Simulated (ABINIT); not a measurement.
The system is MgF2.

```xyz
3
Lattice="3.2449 0.0000 0.0000 0.0000 1.4154 3.4956 0.0000 -1.4154 3.4956" Properties=species:S:1:pos:R:3 pbc="T T T"
Mg    1.6224    0.0000    6.9012
F     1.6224    0.0000    4.8947
F     0.0000    0.0000    3.0605
```

The cell comes from a database or a generator and needn't be the stable form of this composition.

* Program: ABINIT 10.8.3 (patched build)
* Task: single point
* Functional: PBE
* Potentials or basis: JTH PAW PBE v2.0
* Cutoff: 626 eV
* k mesh: 8 × 10 × 10
* Occupations: fermi-dirac, width 0.05 eV
* Spin: no spin polarisation

On this cell: pressure 0.2 GPa; largest force 0.052 eV/Å; band gap on the k mesh 5.60 eV, indirect (least direct gap 6.14 eV).

The same run follows on a disturbed copy (atoms moved at random, drawn with an rms of 0.05 Å):

```
Mg F
1.0
     3.24485    0.00000    0.00000
     0.00000    1.41536    3.49563
     0.00000   -1.41536    3.49563
Mg F
1 2
Direct
  0.51495 0.00045 0.96518
  0.49567 0.70109 0.69482
  0.99421 0.43028 0.44057
```

Q: What does the disturbed cell give?

A: The energy moves by +2.8 meV/atom; pressure 0.5 GPa; largest force 0.234 eV/Å; band gap on the k mesh 5.60 eV, indirect (least direct gap 6.14 eV).

Forces on the atoms (eV/Å):
```
Mg  -0.090 -0.173  0.129
F    0.003  0.087 -0.054
F    0.087  0.086 -0.075
```

Stress tensor (GPa, compression positive):
```
 0.51  0.43 -0.08
 0.43  0.68  1.00
-0.08  1.00  0.40
```

A k mesh can miss the band edges.

Run times: of two timed runs behind this (PBE single point; inputs of 3 atoms), the shorter needed 83 s of wall time and the longer 3.3 min, on one thread of Arm Neoverse V2. Launch command: `abinit run.abi > log 2>&1`. The hosts were shared with other jobs.
